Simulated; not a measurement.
# ZnNi3C (Pm-3m): notebook

The runs below take ZnNi3C through single point, with PBE.

Everything below comes from runs of the program. Logs are shortened: lines on timing, memory, paths and dates and some standing lists are left out, and cuts for length are marked.

## Step 1: Starting point

It takes space group Pm-3m (No. 221, cubic). The conventional cell has a = 3.766 Å, b = 3.766 Å, c = 3.766 Å, α = 90.00°, β = 90.00°, γ = 90.00°. Zn (site symmetry m-3m) has 12 Ni at 2.66 Å as nearest neighbours. Ni (site symmetry 4/mmm) is surrounded by 2 C at 1.88 Å. C (site symmetry m-3m) has 6 Ni at 1.88 Å as nearest neighbours.

The cell comes from a database or a generator and needn't be the stable form of this composition.

## Step 2: Single point, PBE, collinear spin, antiferromagnetic start

The input, input.yaml:

```yaml
crystal:
  lattice:
    - [3.766253, 0.0, 0.0]
    - [0.0, 3.766253, 0.0]
    - [0.0, 0.0, 3.766253]
  atoms:
    - { symbol: Zn, position: [0.0, 0.0, 0.0] }
    - { symbol: Ni, position: [0.5, 0.0, 0.5], spin: 1.0 }
    - { symbol: Ni, position: [0.5, 0.5, 0.0], spin: -1.0 }
    - { symbol: Ni, position: [0.0, 0.5, 0.5], spin: 1.0 }
    - { symbol: C, position: [0.5, 0.5, 0.5] }
hamiltonian:
  xc: pbe
  pseudopotentials: { kind: paw }
magnetization:
  spin_polarized: true
kpoints:
  mp_grid: { grid: [7, 7, 7] }
scf:
  occupations: { method: fermi_dirac, width: 0.05 }
output:
  forces: true
  stress: true
  eigenvalues: true
  write_density: true
  write_potential: true
  elf: true
  volumetric_format: npy
```

Potentials or basis: built-in PAW.

Command:

```console
> dft run input.yaml --threads 2 --pin off --max-ram 5632MiB --backend cpu --events-out ev --progress --plain --runs-dir out
```

The log of the run:

```text
Warning: RAYON_NUM_THREADS=2 ignored (pool sized by the plan → 2); use --threads N
Engine: dft, x86_64-unknown-linux-gnu
Pseudopotentials: kind: paw
Pseudopotential: Zn, paw, valence charge 12, recommended cutoff 420 eV (normal), Zn.paw
Pseudopotential: Ni, paw, valence charge 18, recommended cutoff 420 eV (normal), Ni.paw
Pseudopotential: C, paw, valence charge 4, recommended cutoff 420 eV (normal), C.paw
Functional definition: PBE
  parameter kappa = 0.804
  parameter beta = 0.06672455060314922
  exchange = pbe_x(kappa = kappa, mu = beta*pi^2/3)
  correlation = pbe_c(beta = beta)
Crystal: 5 atoms, lattice volume = 53.423 Å³
Basis set: ecut = 420 eV, 1021 PW (Γ), exchange–correlation on 54×54×54 points (8 copies of the dense FFT grid, shifted against one another)
Bands: 44, of which v1, the nominal top of the filled ones, is band 35 counted from 1 (34 counted from 0)
Symmetry: 16 space group operations
Space group: P4/mmm (ITA 123), of the structure as read, at distance tolerance 3.8e-5 Å
Magnetic group: BNS 123.339 (UNI 999), of the structure as read, at distance tolerance 3.8e-5 Å
k-points: 40 of 343
Non-local potential: Zn, projectors of the file, l = 0: 2, l = 1: 2, l = 2: 3, l = 3: 1
Non-local potential: Ni, projectors of the file, l = 0: 3, l = 1: 2, l = 2: 3, l = 3: 1
Non-local potential: C, projectors of the file, l = 0: 2, l = 1: 2, l = 2: 1
PAW form: soft (Blöchl's): semilocal exchange-correlation on the pseudo side does not see the compensation charge
PAW one-centre angular grid: Zn, 590 points (default); XC on 64 Gauss nodes
PAW one-centre angular grid: Ni, 590 points (default); XC on 64 Gauss nodes
PAW one-centre angular grid: C, 110 points (default); XC on 64 Gauss nodes
Initial density: superposition of atomic densities (chi_scale 0.1, normalization cell, long waves kept (reshape's long-wave potential 0.01 eV rms))
Starting moments: Σ|m| = 3 μB on 3 of 5 sites
Initial wavefunctions: pseudopotential atomic-orbital guess
Functional: x = pbe(κ = 0.804, μ = 0.2195149727645171), c = pbe(β = 0.06672455060314922)
SCF iter   1: F=—  HF=-21085.758650 eV  |F-HF|=—  |Δ(HF+E_count)|=         —  Δρ=8.64e-2 (↑8.64e-2 ↓8.52e-2)  dr2=5.14e0  dr2_m=2.52e0  M=0.415 μB ∫|m|=1.004 μB  β_m=0.30  ethr=3.10e-3  ⟨swp⟩=5.8  Hψ=11890  notcnv=0  defer=2
Mixer restart at iter 1: flushing history
preconditioner: auto → Kerker (q_TF=auto, 2.854 Å⁻¹)  [metal: Δε(μ)=0.007 eV  Ē_g=9.121 eV  σ=0.050 eV  W_gap=0.04  n_scr=18 (ndim 8)  ℏωp=34.5 eV  f_vac=0.000  D(μ)=5.83/eV (n_scr^D=80)]
spin=Collinear: Kerker preconditioning applied to the charge; magnetization (m = ρ↑ − ρ↓) channel mixes plain (no charge-response kernel on spin).
SCF iter   2: F=—  HF=-21086.338708 eV  |F-HF|=—  |Δ(HF+E_count)|=   5.80e-1  Δρ=7.23e-2 (↑6.35e-2 ↓7.23e-2)  dr2=2.61e0  dr2_m=1.73e0  M=0.323 μB ∫|m|=0.777 μB  β_m=0.65  ethr=3.10e-3  ⟨swp⟩=2.0  Hψ=4710  notcnv=0  defer=184
SCF iter   3: F=—  HF=-21089.907234 eV  |F-HF|=—  |Δ(HF+E_count)|=    3.57e0  Δρ=3.70e-2 (↑3.70e-2 ↓2.80e-2)  dr2=7.94e-1  dr2_m=2.49e-1  M=0.167 μB ∫|m|=0.345 μB  β_m=0.64  ethr=3.10e-3  ⟨swp⟩=3.0  Hψ=7086  notcnv=0  defer=190
SCF iter   4: F=—  HF=-21089.602123 eV  |F-HF|=—  |Δ(HF+E_count)|=   3.05e-1  Δρ=2.43e-2 (↑1.66e-2 ↓2.43e-2)  dr2=7.75e-1  dr2_m=2.76e-2  M=0.041 μB ∫|m|=0.109 μB  β_m=0.67  ethr=1.13e-3  ⟨swp⟩=3.1  Hψ=7286  notcnv=0  defer=198
SCF iter   5: F=—  HF=-21089.458032 eV  |F-HF|=—  |Δ(HF+E_count)|=   1.44e-1  Δρ=1.23e-2 (↑1.23e-2 ↓1.07e-2)  dr2=1.15e-1  dr2_m=2.23e-3  M=0.024 μB ∫|m|=0.049 μB  β_m=0.53  ethr=1.11e-3  ⟨swp⟩=2.6  Hψ=6191  notcnv=0  defer=206
SCF iter   6: F=—  HF=-21089.421210 eV  |F-HF|=—  |Δ(HF+E_count)|=   3.68e-2  Δρ=7.62e-3 (↑7.62e-3 ↓6.63e-3)  dr2=5.33e-2  dr2_m=4.48e-4  M=0.017 μB ∫|m|=0.032 μB  β_m=0.77  ethr=1.65e-4  ⟨swp⟩=2.0  Hψ=6434  notcnv=0  defer=206
SCF iter   7: F=—  HF=-21089.441689 eV  |F-HF|=—  |Δ(HF+E_count)|=   2.05e-2  Δρ=3.62e-3 (↑3.62e-3 ↓3.38e-3)  dr2=1.53e-2  dr2_m=4.46e-5  M=0.006 μB ∫|m|=0.011 μB  β_m=0.81  ethr=7.61e-5  ⟨swp⟩=2.1  Hψ=5701  notcnv=0  defer=206
SCF iter   8: F=—  HF=-21089.442444 eV  |F-HF|=—  |Δ(HF+E_count)|=   7.55e-4  Δρ=2.77e-3 (↑2.65e-3 ↓2.77e-3)  dr2=9.88e-3  dr2_m=1.17e-5  M=0.003 μB ∫|m|=0.005 μB  β_m=0.57  ethr=2.18e-5  ⟨swp⟩=2.1  Hψ=5431  notcnv=0  defer=206
SCF iter   9: F=—  HF=-21089.440995 eV  |F-HF|=—  |Δ(HF+E_count)|=   1.45e-3  Δρ=2.81e-4 (↑2.60e-4 ↓2.81e-4)  dr2=5.79e-5  dr2_m=1.01e-5  M=0.002 μB ∫|m|=0.005 μB  β_m=0.78  ethr=1.41e-5  ⟨swp⟩=2.0  Hψ=4962  notcnv=0  defer=206
SCF iter  10: F=—  HF=-21089.440961 eV  |F-HF|=—  |Δ(HF+E_count)|=   3.44e-5  Δρ=1.20e-4 (↑1.20e-4 ↓8.22e-5)  dr2=1.39e-5  dr2_m=7.97e-7  M=0.001 μB ∫|m|=0.001 μB  β_m=0.88  ethr=8.28e-8  ⟨swp⟩=2.0  Hψ=5688  notcnv=0  defer=206
SCF iter  11: F=—  HF=-21089.440972 eV  |F-HF|=—  |Δ(HF+E_count)|=   1.10e-5  Δρ=6.08e-5 (↑6.08e-5 ↓5.07e-5)  dr2=4.90e-6  dr2_m=3.15e-8  M=0.000 μB ∫|m|=0.000 μB  β_m=0.94  ethr=1.99e-8  ⟨swp⟩=2.0  Hψ=4657  notcnv=0  defer=206
SCF iter  12: F=—  HF=-21089.440972 eV  |F-HF|=—  |Δ(HF+E_count)|=   5.12e-7  Δρ=2.20e-5 (↑2.20e-5 ↓1.85e-5)  dr2=6.90e-7  dr2_m=4.53e-9  M=0.000 μB ∫|m|=0.000 μB  β_m=0.87  ethr=7.01e-9  ⟨swp⟩=2.2  Hψ=4351  notcnv=0  defer=206
SCF iter  13: F=—  HF=-21089.440972 eV  |F-HF|=—  |Δ(HF+E_count)|=   1.53e-7  Δρ=6.98e-6 (↑5.38e-6 ↓6.98e-6)  dr2=4.84e-8  dr2_m=1.37e-9  M=0.000 μB ∫|m|=0.000 μB  β_m=0.94  ethr=9.85e-10  ⟨swp⟩=2.0  Hψ=4773  notcnv=0  defer=206
SCF iter  14: F=—  HF=-21089.440972 eV  |F-HF|=—  |Δ(HF+E_count)|=   7.90e-9  Δρ=3.84e-6 (↑3.84e-6 ↓3.12e-6)  dr2=1.78e-8  dr2_m=3.00e-10  M=0.000 μB ∫|m|=0.000 μB  β_m=0.87  ethr=6.91e-11  ⟨swp⟩=2.0  Hψ=5617  notcnv=0  defer=206
SCF iter  15: F=-21089.440972 eV  HF=-21089.440972 eV  |F-HF|=5.33e-8  |Δ(HF+E_count)|=  9.86e-10  Δρ=5.56e-6 (↑5.56e-6 ↓5.45e-6)  dr2=5.39e-8  dr2_m=1.56e-11  M=0.000 μB ∫|m|=0.000 μB  ethr=2.54e-11  ⟨swp⟩=11.8  Hψ=23011  notcnv=0
SCF 1 converged in 15 iterations: F = -21089.440972 eV  dr2 = 5.39e-8
WARN: the starting moments were not kept: the SCF closed with an absolute magnetisation of 8.8e-6 μB, where they sum to 3 μB in size (3 sites). That is at most 0.1 of that sum. Measured as dr2_m measures the in/out step, that magnetisation stands 6.0e-11 eV from none, at or under the dr2_threshold of 1.0e-7 eV: it is no larger than a step whose dr2_m would equal this threshold. The system may hold no moment; this SCF shows only that its start led to no more than that. To try another start: raise the starting moments (crystal.atoms[].spin, magnetization.per_species, magnetization.initial_magnetization, or on a non-collinear deck that types none of these the spinor_matrix: blocks that start its atoms; where the total moment is fixed, keep their sum and leave initial_magnetization as it is; typed ones take the place of any that the run laid by itself, positive ones on a crystal's lanthanoids without a Hubbard term where scf.initial_density.shell_occupations: [] is typed) or, if the notice of its spin-set hold's release reads "site moments contracting" or "site moments show no strong build", lengthen the hold (scf.mixing.spin_hold: { on: { confirm: 4 } }). Each may lead to a state that holds a moment. A second SCF, from the converged charge density, with the starting moments and any scf.initial_density.shell_occupations laid on it anew, would have followed, and was not run: the deck does not ask for one (magnetization.retry_lost_moments is false, the default). To let it run, set magnetization.retry_lost_moments: true and run the deck again, where that key's refused combinations let it; where memory then withholds it, that run's warning says so.
SCF converged after 15 iterations
Magnetization: 0.0000 μB (35.0000 up, 35.0000 down)
Absolute magnetization: 0.0000 μB (∫|ρ↑−ρ↓|, with the PAW one-centre terms)
Spin contamination: 0.0000 ħ² per cell (⟨S²⟩ above its minimum at these occupations)
Per-site moments (μB) at R_I (Å): [(-1.2713909335561387e-7, 1.0985465023352234), (2.8616050350759657e-6, 0.77678968125), (1.4897036739994317e-6, 0.77678968125), (2.8616050347595388e-6, 0.77678968125), (6.02985520152886e-7, 0.77678968125)]
Free energy (F): -21089.440972 eV
Harris-Foulkes:  -21089.440972 eV  (|F-HF|=5.33e-8)
Internal energy: -21089.409828 eV  (E = F + TS)
E sigma→0 (E₀):  -21089.425400 eV
Entropy (-TS):   -0.031144 eV (-6.229 meV/atom)
Fermi energy:    15.597054 eV
--- Per-component energies (eV) ---
  E_band       = -864.313024
  E_kinetic    = 1070.323607
  E_local      = -12893.563630  (includes V_loc(G=0)·N_el)
  E_nonlocal   = 2551.010087
  E_hartree    = 5416.907180
  E_xc         = -440.724612
  E_vxc        = -441.106125  (∫ρ·V_xc dr)
  E_paw        = -6819.011828  (= ΣΔE_a)
  E_vpaw       = -1984.790306  (= ΣTr[D̂ρ^β])
  E_aug_tail   = 0.001267  (compensation charges beyond the density's cutoff)
  E_ewald      = -9974.351901
  E_smearing   = -0.031144  (= −TS)
  E_closure    = -0.000000  (closes the sum)
  Σ components = -21089.440972   (vs F -21089.440972, Δ=0.00e0)
--- Forces (eV/Å), atoms counted from 1 ---
  atom   1  Zn     0.00000000    -0.00000000     0.00000000
  atom   2  Ni     0.00000000     0.00000000     0.00000000
  atom   3  Ni     0.00000000     0.00000000     0.00000000
  atom   4  Ni     0.00000000    -0.00000000     0.00000000
  atom   5  C     -0.00000000    -0.00000000     0.00000000
  max |Σ_I F_I| component: 1.36e-28 eV/Å
--- Stress (GPa, compression-positive) ---
        0.816076       0.000000       0.000000
        0.000000       0.816076       0.000000
        0.000000       0.000000       0.817364
  P = ⅓ Tr σ = 0.8165 GPa (8.165 kbar)
--- Band table (eV; the first three rows and the last of 80) ---
  k-point 0 ↑: bands = ["-87.7523", "-87.7383", "-87.7382", "-48.6111", "-48.6110", "-48.6110", "-47.9272", "-47.9272", "-47.9272", "-47.9190", "-47.9190", "-47.9190", "1.7600", "8.3674", "8.4485", "8.4485", "8.6287", "8.6287", "8.6287", "12.0353", "12.0353", "12.0353", "12.2641", "12.2641", "12.2641", "12.9697", "12.9698", "13.8772", "13.8772", "14.3566", "14.3566", "14.3566", "14.8359", "14.8359", "14.8360", "15.1352", "18.2778", "20.1789", "20.1789", "20.1789", "21.5816", "21.5816", "27.6560", "27.6560"]
  k-point 1 ↑: bands = ["-87.7517", "-87.7389", "-87.7382", "-48.6108", "-48.6108", "-48.6107", "-47.9277", "-47.9269", "-47.9269", "-47.9195", "-47.9195", "-47.9191", "1.8953", "8.3742", "8.4680", "8.5384", "8.6236", "8.6236", "8.6371", "11.2727", "11.7431", "11.7431", "12.2740", "12.4857", "12.4857", "12.8928", "13.0621", "13.8761", "14.0765", "14.3232", "14.3232", "14.3314", "14.8361", "14.9794", "14.9794", "15.0642", "18.3450", "19.5605", "20.3263", "20.3263", "21.6689", "22.7877", "26.6159", "26.8987"]
  k-point 2 ↑: bands = ["-87.7500", "-87.7406", "-87.7382", "-48.6104", "-48.6104", "-48.6097", "-47.9288", "-47.9260", "-47.9260", "-47.9209", "-47.9209", "-47.9193", "2.2405", "8.1565", "8.5117", "8.6112", "8.6112", "8.6562", "8.8008", "10.4389", "11.4356", "11.4356", "12.2971", "12.4344", "12.6239", "12.6239", "13.3139", "13.8700", "14.0068", "14.2311", "14.2311", "14.2736", "14.8365", "14.8650", "15.3671", "15.3671", "18.5097", "19.0798", "20.6074", "20.6074", "21.9597", "24.8866", "24.9157", "25.8971"]
  k-point 39 ↓: bands = ["-87.7434", "-87.7427", "-87.7427", "-48.6745", "-48.5757", "-48.5757", "-47.9536", "-47.9532", "-47.9532", "-47.8959", "-47.8959", "-47.8955", "4.2051", "7.9594", "7.9594", "8.0675", "8.8063", "8.8063", "9.1601", "9.2206", "9.2206", "10.7237", "13.0397", "13.3049", "13.3049", "13.4269", "13.4269", "13.5104", "13.8296", "13.8296", "14.0167", "14.6284", "14.6285", "14.9130", "15.2501", "15.2501", "17.2191", "17.2191", "17.4067", "18.6356", "25.3607", "25.7587", "25.7587", "29.4289"]
```

Wall time 7.6 s (2 threads of AMD EPYC 9R45 (Zen 5), shared host); peak memory 0.58 GiB.

Results:

```yaml
Free_energy: -21089.4410 eV
Pressure: 0.8 GPa
Band_gap_on_the_k_mesh: none (metal or under the smearing width)
Net_moment: 0.00 μB per cell
Absolute_moment: 0.00 μB per cell
```

Levels at points of the mesh, in eV from the Fermi level:
Spin up:
```csv
k point,band 33,band 34,band 35,band 36,band 37,band 38
"(0.00, 0.00, 0.00)",-0.76,-0.76,-0.76,-0.46,2.68,4.58
```
Spin down:
```
           k point  band 32  band 33  band 34  band 35  band 36  band 37  band 38  band 39
(0.00, 0.00, 0.00)    -1.24    -0.76    -0.76    -0.76    -0.46     2.68     4.58     4.58
```

Caveat: the starting moments weren't kept.

## Step 3: Single point, PBE, collinear spin, ferrimagnetic start

Changes to input.yaml since step 2:

```diff
@@ -8,3 +8,3 @@
     - { symbol: Ni, position: [0.5, 0.0, 0.5], spin: 1.0 }
-    - { symbol: Ni, position: [0.5, 0.5, 0.0], spin: -1.0 }
+    - { symbol: Ni, position: [0.5, 0.5, 0.0], spin: -0.5 }
     - { symbol: Ni, position: [0.0, 0.5, 0.5], spin: 1.0 }
@@ -24,5 +24 @@
   eigenvalues: true
-  write_density: true
-  write_potential: true
-  elf: true
-  volumetric_format: npy
```

Potentials or basis: built-in PAW.

Command:

```console
> dft run input.yaml --threads 2 --pin off --max-ram 5632MiB --backend cpu --events-out ev --progress --plain --runs-dir out
```

Run time: 7.4 s. Hardware: 2 threads of AMD EPYC 9R45 (Zen 5), shared host; peak memory 0.58 GiB.

It converged, with:

| Property | Result |
| --- | --- |
| Free energy | -21089.4410 eV |
| Pressure | 0.8 GPa |
| Band gap on the k mesh | none (metal or under the smearing width) |
| Net moment | 0.00 μB per cell |
| Absolute moment | 0.00 μB per cell |

Levels at points of the mesh, in eV from the Fermi level:
Spin up:
```
           k point  band 31  band 32  band 33  band 34  band 35  band 36  band 37  band 38  band 39  band 40
(0.00, 0.00, 0.00)    -1.24    -1.24    -0.76    -0.76    -0.76    -0.46     2.68     4.58     4.58     4.58
```
Spin down:
```csv
k point,band 31,band 32,band 33,band 34,band 35,band 36,band 37,band 38,band 39,band 40
"(0.00, 0.00, 0.00)",-1.24,-1.24,-0.76,-0.76,-0.76,-0.46,2.68,4.58,4.58,4.58
```

Caveat: the starting moments weren't kept.

## Step 4: Single point, PBE, collinear spin, random start

The input, input.yaml:

```yaml
crystal:
  lattice:
    - [3.766253, 0.0, 0.0]
    - [0.0, 3.766253, 0.0]
    - [0.0, 0.0, 3.766253]
  atoms:
    - { symbol: Zn, position: [0.0, 0.0, 0.0] }
    - { symbol: Ni, position: [0.5, 0.0, 0.5], spin: -0.05 }
    - { symbol: Ni, position: [0.5, 0.5, 0.0], spin: -1.12 }
    - { symbol: Ni, position: [0.0, 0.5, 0.5], spin: -0.7 }
    - { symbol: C, position: [0.5, 0.5, 0.5] }
hamiltonian:
  xc: pbe
  pseudopotentials: { kind: paw }
magnetization:
  spin_polarized: true
kpoints:
  mp_grid: { grid: [7, 7, 7] }
scf:
  occupations: { method: fermi_dirac, width: 0.05 }
output:
  forces: true
  stress: true
  eigenvalues: true
  write_density: true
  write_potential: true
  elf: true
  volumetric_format: npy
```

Command:

```console
> dft run input.yaml --threads 2 --pin off --max-ram 5632MiB --backend cpu --events-out ev --progress --plain --runs-dir out
```

It took 5.9 s on 2 threads of AMD EPYC 9R45 (Zen 5), shared host; peak memory 0.61 GiB.

The run converged. Its results:

```
Free energy            : -21089.4410 eV
Pressure               : 0.8 GPa
Band gap on the k mesh : none (metal or under the smearing width)
Net moment             : 0.00 μB per cell
Absolute moment        : 0.00 μB per cell
```

Levels at points of the mesh, in eV from the Fermi level:
Spin up:
```tsv
k point	band 33	band 34	band 35	band 36	band 37	band 38
(0.00, 0.00, 0.00)	-0.76	-0.76	-0.76	-0.46	2.68	4.58
```
Spin down:
| k point | band 33 | band 34 | band 35 | band 36 | band 37 | band 38 |
| --- | --- | --- | --- | --- | --- | --- |
| (0.00, 0.00, 0.00) | -0.76 | -0.76 | -0.76 | -0.46 | 2.68 | 4.58 |

Caveat: the starting moments weren't kept.

(Part 1 of 2 ends here.)
